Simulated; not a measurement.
The system is GdZn.

```xyz
2
Lattice="3.6180 0.0000 0.0000 0.0000 3.6180 0.0000 0.0000 0.0000 3.6180" Properties=species:S:1:pos:R:3 pbc="T T T"
Gd    0.0000    0.0000    0.0000
Zn    1.8090    1.8090    1.8090
```

Base run:

* Program: an electronic-structure code
* Functional: PBEsol
* Potentials or basis: all-electron LAPW, non-relativistic
* Cutoff: 196 eV
* Density cutoff: 783 eV
* Basis error allowed: 0.001 eV/atom
* k mesh: 7 × 7 × 7
* Occupations: fermi-dirac, width 0.05 eV
* Spin: collinear spin, ferromagnetic start
* Starting moments: [7.0, 0.0] μB

Its results: pressure 2.2 GPa; net moment 6.55 μB per cell; site moments Gd +6.49; Zn +0.00 μB.

Problem. After a change of settings the same cell gave: pressure -3.7 GPa; net moment 7.43 μB per cell; site moments Gd +7.12; Zn +0.03 μB. Which change was it?
A. functional from PBEsol to LDA; potentials or basis from all-electron LAPW, non-relativistic to all-electron LAPW, scalar-relativistic
B. potentials or basis from all-electron LAPW, non-relativistic to all-electron PAW datasets made for the crystal
C. potentials or basis from all-electron LAPW, non-relativistic to all-electron LAPW, scalar-relativistic; k mesh from 7 × 7 × 7 to 5 × 5 × 5

Solution. B.

Caveats: an open f shell can end in a state above the lowest; relativity is left out, which matters for the heavier elements (some runs).

Not every run made on this cell is shown here.

Wall-clock times with 2 atoms in the input: PBEsol single point, 17 s on 2 threads of Intel Xeon Platinum 8259CL (Skylake/Cascade Lake); LDA band structure, 25 s on 2 threads of Arm Neoverse N1; PBEsol band structure (4 runs), 37 to 54 s each on 2 threads of Intel Xeon at 2.5 GHz (Skylake/Cascade Lake). Each time covers all that its run computed. The hosts were shared with other jobs. The program was a development build.
